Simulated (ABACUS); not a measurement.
CdSe (Cadmoselite): equation of state with PBE

The system is CdSe (Cadmoselite).

```
Cd Se
1.0
     4.30000    0.00000    0.00000
    -2.15000    3.72391    0.00000
     0.00000    0.00000    7.02000
Cd Se
2 2
Direct
  0.66667 0.33333 0.50000
  0.33333 0.66667 0.00000
  0.66667 0.33333 0.88500
  0.33333 0.66667 0.38500
```

```
Program             : ABACUS 3.10.1
Task                : equation of state
Functional          : PBE
Potentials or basis : PseudoDojo NC SR 0.4.1 PBE standard
Cutoff              : 1401 eV
Density cutoff      : 5606 eV
Basis               : plane waves
k mesh              : 5 × 5 × 3
Occupations         : fermi-dirac, width 0.05 eV
Spin                : no spin polarisation
```

```yaml
Equilibrium_volume: "29.85 Å³/atom (rough: see the caveat)"
Bulk_modulus_at_fixed_shape_and_positions: 45 GPa (rough)
```

Energy against volume, from the lowest point:
| volume (Å³/atom) | energy (meV/atom) |
| --- | --- |
| 26.416 | 69.14 |
| 27.540 | 28.90 |
| 28.665 | 7.04 |
| 29.789 | 0.00 |

All runs of the series together: 6.3 min on 4 threads of AMD EPYC (Zen 3) (shared host).

Caveat: the minimum lies near or beyond the end of the volumes run; the cell was scaled at fixed shape and fractional positions, which overstates the stiffness of a crystal with free parameters, most of all of layers and chains.
